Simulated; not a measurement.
# TiNi (P2_1/m): notebook

One crystal, TiNi, is run at these levels: PBEsol; tasks: single point.

Program: an electronic-structure code. These are calculated values, not measurements. Logs are shortened: lines on timing, memory, paths and dates and some standing lists are left out, and cuts for length are marked.

## Step 1: The structure

Symmetry: P2_1/m, No. 11, monoclinic system. Conventional cell: a = 2.884 Å, b = 4.106 Å, c = 4.667 Å, α = 90.00°, β = 97.94°, γ = 90.00°. Around Ni (site symmetry m) lie 7 Ti at 2.51 to 2.62 Å and 4 Ni at 2.61 to 2.88 Å. Ti (site symmetry m) is surrounded by 7 Ni at 2.51 to 2.62 Å and 2 Ti at 2.88 Å.

## Step 2: Single point, PBEsol, collinear spin, ferromagnetic start, 12.86 Å³/atom (volume scaled by 0.94)

The input, input.yaml:

```yaml
crystal:
  lattice:
    - [2.8248324617, 0.0, 0.0]
    - [0.0, 4.0223764796, 0.0]
    - [-0.6314164138, 0.0, 4.5283105537]
  atoms:
    - { symbol: Ni, position: [0.0387, 0.75, 0.1748], spin: 1.0 }
    - { symbol: Ni, position: [0.9613, 0.25, 0.8252], spin: 1.0 }
    - { symbol: Ti, position: [0.5887, 0.25, 0.2816], spin: 1.0 }
    - { symbol: Ti, position: [0.4113, 0.75, 0.7184], spin: 1.0 }
kpoints:
  mp_grid: { grid: [9, 7, 6] }
scf:
  occupations: { method: fermi_dirac, width: 0.05 }
hamiltonian:
  xc: pbesol
  pseudopotentials: { kind: all_electron, lapw: { basis_error: 0.001 } }
magnetization:
  spin_polarized: true
output:
  forces: true
  stress: true
  eigenvalues: true
```

Potentials or basis: all-electron LAPW, scalar-relativistic.

Run with:

```bash
dft run input.yaml --threads 4 --pin off --max-ram 12288MiB --backend cpu --events-out ev --progress --plain --runs-dir out
```

Output:

```text
Warning: RAYON_NUM_THREADS=4 ignored (pool sized by the plan → 4); use --threads N
LAPW: plane waves up to 9.013 Å⁻¹, error target 1.0e-3 eV per atom; small_component_spin mean_spin; Ti in spheres of 1.218 Å, 18 of its electrons in bands, Dirac shells []; Ni in spheres of 1.246 Å, 18 of its electrons in bands, Dirac shells [] (how accurate: hamiltonian.pseudopotentials.lapw.basis_error, Limitations)
Engine: dft, aarch64-unknown-linux-gnu
Pseudopotentials: kind: all_electron
Pseudopotential: Ni, LAPW, valence charge 18, lapw/all_electron/scalar/gaussian/Ni, Koelling and Harmon's equation, gaussian nucleus
Pseudopotential: Ti, LAPW, valence charge 18, lapw/all_electron/scalar/gaussian/Ti, Koelling and Harmon's equation, gaussian nucleus
Functional definition: PBEsol
  exchange = pbesol_x
  correlation = pbesol_c
Crystal: 4 atoms, lattice volume = 51.453 Å³
Basis set: ecut = 309.50386357530243 eV, 627 PW (Γ), exchange–correlation at level 2
Bands: 46, of which v1, the nominal top of the filled ones, is band 36 counted from 1 (35 counted from 0)
Symmetry: 4 space group operations
Space group: P21/m (ITA 11), of the structure as read, at distance tolerance 3.7e-5 Å
Magnetic group: BNS 11.50 (UNI 57), of the structure as read, at distance tolerance 3.7e-5 Å
k-points: 112 of 378
Non-local potential: Ni, projectors of the file, none
Non-local potential: Ti, projectors of the file, none
Initial density: superposition of atomic densities (chi_scale 0.1, normalization cell)
Starting moments: Σ|m| = 4 μB on 4 of 4 sites
Initial wavefunctions: plane waves of lowest kinetic energy (no species holds an atomic orbital)
Functional: x = pbesol(κ = 0.804, μ = 0.12345679012345678), c = pbesol(β = 0.046)
iter 1 solved again at ethr=3.31e-3 eV; its pass at ethr=1.00e-1 eV (dr2=2.39e0 eV) is discarded
SCF iter   1: F=—  HF=-129113.485712 eV  |F-HF|=—  |Δ(HF+E_count)|=         —  Δρ=4.85e-2 (↑4.85e-2 ↓4.75e-2)  dr2=2.39e0  dr2_m=8.06e-1  M=0.380 μB ∫|m|=0.393 μB  β_m=0.30  ethr=3.31e-3  ⟨swp⟩=2.0  Hψ=67196  notcnv=0
Mixer restart at iter 1: flushing history
[... 17 lines left out ...]
SCF converged after 12 iterations
Magnetization: 0.0000 μB (36.0000 up, 36.0000 down)
Absolute magnetization: 0.0000 μB (∫|ρ↑−ρ↓|)
Spin contamination: 0.0000 ħ² per cell (⟨S²⟩ above its minimum at these occupations)
Per-site moments (μB) at R_I (Å): [(1.3171668200584463e-7, 1.2456931990520386), (1.3171668200584463e-7, 1.2456931990520386), (3.94159851424547e-8, 1.2178086389643743), (3.94159851424547e-8, 1.2178086389643743)]
Free energy (F): -129113.037307 eV
Harris-Foulkes:  -129113.037307 eV  (|F-HF|=1.00e-9)
Internal energy: -129113.010367 eV  (E = F + TS)
E sigma→0 (E₀):  -129113.023837 eV
Entropy (-TS):   -0.026939 eV (-6.735 meV/atom)
Fermi energy:    17.266680 eV
--- Per-component energies (eV) ---
  E_band       = -5890.803633
  E_kinetic    = 130874.898607
  E_xc         = -5635.900866
  E_electrostatic = -254352.008109  (all electrons and nuclei)
  E_smearing   = -0.026939  (= −TS)
  E_closure    = 0.000000  (closes the sum)
  E_atoms      = -129081.400884  (free atoms, spherical and without spin; not in F)
  Σ components = -129113.037307   (vs F -129113.037307, Δ=0.00e0)
  Basis errors (estimates in eV, not in F): energy 2.5e-4 per atom: plane waves 2.0e-4 (1.1e-4 summed), levels above the bands 2.2e-63, relativity 2.1e-8, radial functions 4.9e-5, core shells 2.7e-7; eigenvalues (radial functions only) 6.9e-7; not estimated: angular momenta, meshes, grids; target (lapw.basis_error) 1.0e-3; muffin-tin radii Ti 1.218 Å, Ni 1.246 Å
--- Forces (eV/Å), atoms counted from 1 ---
  atom   1  Ni     0.05113611     0.00000000    -0.00150906
  atom   2  Ni    -0.05113611     0.00000000     0.00150906
  atom   3  Ti    -0.10686318     0.00000000     0.22240592
  atom   4  Ti     0.10686318     0.00000000    -0.22240592
  max |Σ_I F_I| component: 0.00e0 eV/Å
--- Stress (GPa, compression-positive) ---
        5.600786       0.000000      -0.735335
        0.000000       3.956866       0.000000
       -0.735335       0.000000       4.985638
  P = ⅓ Tr σ = 4.8478 GPa (48.478 kbar)
--- Band table (eV; the first three rows and the last of 224) ---
  k-point 0 ↑: bands = ["-420.8357", "-420.8357", "-420.8307", "-420.8307", "-420.8098", "-420.8098", "-86.0764", "-86.0685", "-46.6888", "-46.6374", "-46.6178", "-46.5897", "-46.5523", "-46.5451", "-39.4271", "-39.3719", "-15.8929", "-15.8674", "-15.6924", "-15.6387", "-15.5543", "-15.5517", "9.3504", "12.8403", "13.2590", "13.2778", "13.4116", "14.6040", "14.9587", "14.9813", "15.2408", "15.5152", "15.6389", "15.7875", "16.8615", "17.4694", "17.5983", "17.6838", "18.5828", "19.5699", "19.5860", "19.8311", "19.9635", "20.2433", "20.2966", "23.6948"]
  k-point 1 ↑: bands = ["-420.8357", "-420.8357", "-420.8307", "-420.8307", "-420.8098", "-420.8098", "-86.0764", "-86.0685", "-46.6887", "-46.6375", "-46.6177", "-46.5901", "-46.5523", "-46.5451", "-39.4242", "-39.3741", "-15.8843", "-15.8560", "-15.7014", "-15.6548", "-15.5578", "-15.5483", "9.5819", "12.8461", "13.1977", "13.3826", "13.4122", "14.5997", "14.8275", "15.0207", "15.2423", "15.4467", "15.4986", "15.7054", "16.7162", "17.4421", "17.6131", "17.6509", "18.2048", "19.5440", "19.6383", "19.8260", "19.9512", "20.1009", "20.7611", "24.6172"]
  k-point 2 ↑: bands = ["-420.8357", "-420.8357", "-420.8307", "-420.8307", "-420.8098", "-420.8098", "-86.0764", "-86.0685", "-46.6885", "-46.6376", "-46.6175", "-46.5908", "-46.5524", "-46.5451", "-39.4173", "-39.3796", "-15.8639", "-15.8249", "-15.7225", "-15.6956", "-15.5599", "-15.5460", "10.2265", "12.3471", "13.2952", "13.4915", "13.6567", "14.5147", "14.5896", "15.0201", "15.1303", "15.2484", "15.4227", "15.5539", "16.5490", "17.4349", "17.5216", "17.6552", "17.9192", "19.0641", "19.5488", "19.7559", "20.0036", "20.1065", "22.0137", "24.9213"]
  k-point 111 ↓: bands = ["-420.8357", "-420.8357", "-420.8307", "-420.8307", "-420.8098", "-420.8098", "-86.0715", "-86.0697", "-46.6732", "-46.6637", "-46.5971", "-46.5937", "-46.5749", "-46.5737", "-39.3458", "-39.3370", "-16.0283", "-16.0199", "-15.8018", "-15.7766", "-15.6658", "-15.6388", "12.8467", "13.1581", "13.7363", "13.7747", "14.2702", "14.3456", "14.6277", "14.7033", "14.9831", "15.2364", "15.9808", "16.0270", "16.7731", "16.8405", "17.2134", "17.6484", "18.2689", "18.7052", "19.8071", "20.0247", "20.2289", "20.6135", "22.5414", "23.0186"]
```

It took 53 s on 4 threads of Arm Neoverse V2, shared host; peak memory 1.4 GiB.

Results:

```
Free energy            : -129113.0373 eV
Pressure               : 4.8 GPa
Largest force          : 0.247 eV/Å
Band gap on the k mesh : none (metal or under the smearing width)
Net moment             : 0.00 μB per cell
Absolute moment        : 0.00 μB per cell
```

Caveat: the starting moments weren't kept.

## Step 3: Single point, PBEsol, collinear spin, ferromagnetic start, 13.14 Å³/atom (volume scaled by 0.96)

input.yaml: that of step 2 with these lines changed.

```diff
@@ -2,5 +2,5 @@
   lattice:
-    - [2.8248324617, 0.0, 0.0]
-    - [0.0, 4.0223764796, 0.0]
-    - [-0.6314164138, 0.0, 4.5283105537]
+    - [2.8447263035, 0.0, 0.0]
+    - [0.0, 4.0507040078, 0.0]
+    - [-0.6358631548, 0.0, 4.5602011153]
   atoms:
```

Potentials or basis: all-electron LAPW, scalar-relativistic.

Run with:

```bash
dft run input.yaml --threads 4 --pin off --max-ram 12288MiB --backend cpu --events-out ev --progress --plain --runs-dir out
```

It took 53 s on 4 threads of Arm Neoverse V2, shared host; peak memory 1.4 GiB.

The run converged. Its results:

- Free energy: -129113.0566 eV
- Pressure: 0.9 GPa
- Largest force: 0.161 eV/Å
- Band gap on the k mesh: none (metal or under the smearing width)
- Net moment: 0.00 μB per cell
- Absolute moment: 0.00 μB per cell

Caveat: the starting moments weren't kept.

## Step 4: Single point, PBEsol, collinear spin, ferromagnetic start, 13.41 Å³/atom (volume scaled by 0.98)

input.yaml: that of step 3 with these lines changed.

```diff
@@ -2,5 +2,5 @@
   lattice:
-    - [2.8447263035, 0.0, 0.0]
-    - [0.0, 4.0507040078, 0.0]
-    - [-0.6358631548, 0.0, 4.5602011153]
+    - [2.8643457256, 0.0, 0.0]
+    - [0.0, 4.0786407804, 0.0]
+    - [-0.6402485565, 0.0, 4.591651772]
   atoms:
```

Run with:

```bash
dft run input.yaml --threads 4 --pin off --max-ram 12288MiB --backend cpu --events-out ev --progress --plain --runs-dir out
```

Run time: 53 s. Hardware: 4 threads of Arm Neoverse V2, shared host; peak memory 1.4 GiB.

It converged, with:

```yaml
Free_energy: -129113.0503 eV
Pressure: -2.7 GPa
Largest_force: 0.109 eV/Å
Band_gap_on_the_k_mesh: none (metal or under the smearing width)
Net_moment: 0.00 μB per cell
Absolute_moment: 0.00 μB per cell
```

Caveat: the starting moments weren't kept.

## Step 5: Single point, PBEsol, collinear spin, ferromagnetic start, 13.68 Å³/atom

input.yaml: that of step 4 with these lines changed.

```diff
@@ -2,5 +2,5 @@
   lattice:
-    - [2.8643457256, 0.0, 0.0]
-    - [0.0, 4.0786407804, 0.0]
-    - [-0.6402485565, 0.0, 4.591651772]
+    - [2.8837, 0.0, 0.0]
+    - [0.0, 4.1062, 0.0]
+    - [-0.6445746915, 0.0, 4.6226773873]
   atoms:
```

Run with:

```bash
dft run input.yaml --threads 4 --pin off --max-ram 12288MiB --backend cpu --events-out ev --progress --plain --runs-dir out
```

It took 51 s on 4 threads of Arm Neoverse V2, shared host; peak memory 1.4 GiB.

Results (log left out):

```
Free energy            : -129113.0209 eV
Pressure               : -5.9 GPa
Largest force          : 0.143 eV/Å
Band gap on the k mesh : none (metal or under the smearing width)
Net moment             : 0.00 μB per cell
Absolute moment        : 0.00 μB per cell
```

Caveat: the starting moments weren't kept.

## Step 6: Single point, PBEsol, collinear spin, ferromagnetic start, 13.96 Å³/atom (volume scaled by 1.02)

input.yaml: that of step 5 with these lines changed.

```diff
@@ -2,5 +2,5 @@
   lattice:
-    - [2.8837, 0.0, 0.0]
-    - [0.0, 4.1062, 0.0]
-    - [-0.6445746915, 0.0, 4.6226773873]
+    - [2.9027979076, 0.0, 0.0]
+    - [0.0, 4.13339417, 0.0]
+    - [-0.6488435225, 0.0, 4.653292037]
   atoms:
```

Potentials or basis: all-electron LAPW, scalar-relativistic.

Run with:

```bash
dft run input.yaml --threads 4 --pin off --max-ram 12288MiB --backend cpu --events-out ev --progress --plain --runs-dir out
```

Run time: 43 s. Hardware: 4 threads of Arm Neoverse V2, shared host; peak memory 1.3 GiB.

The run converged. Its results:

```yaml
Free_energy: -129112.9709 eV
Pressure: -8.7 GPa
Largest_force: 0.173 eV/Å
Band_gap_on_the_k_mesh: none (metal or under the smearing width)
Net_moment: 0.00 μB per cell
Absolute_moment: 0.00 μB per cell
```

Caveat: the starting moments weren't kept.

## Step 7: Single point, PBEsol, collinear spin, ferromagnetic start, 14.23 Å³/atom (volume scaled by 1.04)

input.yaml: that of step 6 with these lines changed.

```diff
@@ -2,5 +2,5 @@
   lattice:
-    - [2.9027979076, 0.0, 0.0]
-    - [0.0, 4.13339417, 0.0]
-    - [-0.6488435225, 0.0, 4.653292037]
+    - [2.9216477728, 0.0, 0.0]
+    - [0.0, 4.160235144, 0.0]
+    - [-0.6530569102, 0.0, 4.6835090658]
   atoms:
```

Run with:

```bash
dft run input.yaml --threads 4 --pin off --max-ram 12288MiB --backend cpu --events-out ev --progress --plain --runs-dir out
```

Run time: 41 s. Hardware: 4 threads of Arm Neoverse V2, shared host; peak memory 1.3 GiB.

It converged, with:

* Free energy: -129112.9024 eV
* Pressure: -11.3 GPa
* Largest force: 0.201 eV/Å
* Band gap on the k mesh: none (metal or under the smearing width)
* Net moment: 0.00 μB per cell
* Absolute moment: 0.00 μB per cell

Caveat: the starting moments weren't kept.

## Step 8: Single point, PBEsol, collinear spin, ferromagnetic start, 14.51 Å³/atom (volume scaled by 1.06)

input.yaml: that of step 7 with these lines changed.

```diff
@@ -2,5 +2,5 @@
   lattice:
-    - [2.9216477728, 0.0, 0.0]
-    - [0.0, 4.160235144, 0.0]
-    - [-0.6530569102, 0.0, 4.6835090658]
+    - [2.940257496, 0.0, 0.0]
+    - [0.0, 4.1867341714, 0.0]
+    - [-0.6572166205, 0.0, 4.713341138]
   atoms:
```

Run with:

```bash
dft run input.yaml --threads 4 --pin off --max-ram 12288MiB --backend cpu --events-out ev --progress --plain --runs-dir out
```

Run time: 44 s. Hardware: 4 threads of Arm Neoverse V2, shared host; peak memory 1.3 GiB.

Results (log left out):

| Property | Result |
| --- | --- |
| Free energy | -129112.8173 eV |
| Pressure | -13.6 GPa |
| Largest force | 0.227 eV/Å |
| Band gap on the k mesh | none (metal or under the smearing width) |
| Net moment | 0.00 μB per cell |
| Absolute moment | 0.00 μB per cell |

Caveat: the starting moments weren't kept.

## Step 9: The reference run

An earlier run on the cell as given: functional PBEsol; potentials or basis all-electron LAPW, scalar-relativistic; cutoff 296 eV (chosen from the basis error); basis error allowed 0.001 eV/atom; k mesh 9 × 7 × 6; occupations fermi-dirac, width 0.05 eV; collinear spin, ferromagnetic start; starting moments [1.0, 1.0, 1.0, 1.0] μB.

- Pressure: -5.9 GPa
- Largest force: 0.143 eV/Å
- Band gap on the k mesh: none (metal or under the smearing width)
- Net moment: 0.00 μB per cell
- Absolute moment: 0.00 μB per cell
